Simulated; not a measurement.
CaSi2:

```xyz
3
Lattice="3.8500 0.0000 0.0000 -1.9250 3.3342 0.0000 0.0000 0.0000 5.2000" Properties=species:S:1:pos:R:3 pbc="T T T"
Ca    0.0000    0.0000    0.0000
Si    1.9250    1.1114    3.1200
Si    0.0000    2.2228    2.0800
```

Measurements of this composition are mostly on another form, of space group No. 166.

```yaml
Program: an electronic-structure code
Task: relaxation of cell and atoms
Functional: RPBE
Dispersion: D4
Potentials_or_basis: built-in PAW
Cutoff: "420 eV (not typed: the program's choice for these potentials)"
k_mesh: 8 × 8 × 5
Occupations: fermi-dirac, width 0.05 eV
Spin: no spin polarisation
```

At the start: volume 22.25 Å³/atom.

Q: How do energy, volume and symmetry change on relaxing?

A: It ends after 6 steps and the volume is 20.87 Å³/atom (-6.2 %); space group P-3m1 (No. 164, to 0.05 Å).

The path:
| step | energy change (eV) | largest force (eV/Å) | volume (Å³) |
| --- | --- | --- | --- |
| 1 | 0.0000 | 0.8782 | 66.75 |
| 2 | -0.1174 | 0.0856 | 64.99 |
| 3 | -0.1281 | 0.0785 | 61.21 |
| 4 | -0.1345 | 0.0185 | 62.67 |
| 5 | -0.1346 | 0.0055 | 62.60 |
| 6 | -0.1344 | 0.0055 | 62.60 |

Final structure:
```
Ca Si
1.0
     3.86014    0.00000    0.00000
    -1.93007    3.34298    0.00000
     0.00000    0.00000    4.85120
Ca Si
1 2
Cartesian
  0.0000 0.0000 0.0000
  1.9301 1.1143 2.8443
  0.0000 2.2287 2.0069
```

Caveat: the plane-wave basis is chosen anew once the cell has moved, so the energies of steps on either side of that aren't comparable; the PAW data sets come from PBE, with cores solved anew for the run's functional, which leaves a small shift of forces and pressure.

Cost: the RPBE+D4 cell relaxation behind this (3 atoms in its input) took 7 s of wall time on 2 threads of Intel Xeon Platinum 8488C (Sapphire Rapids), with a peak memory of 0.41 GiB. Launch command: `dft run input.yaml --threads 2 --pin off --max-ram 5632MiB --backend cpu --events-out ev --progress --plain --runs-dir out`. The host was shared with other jobs. The program was a development build.
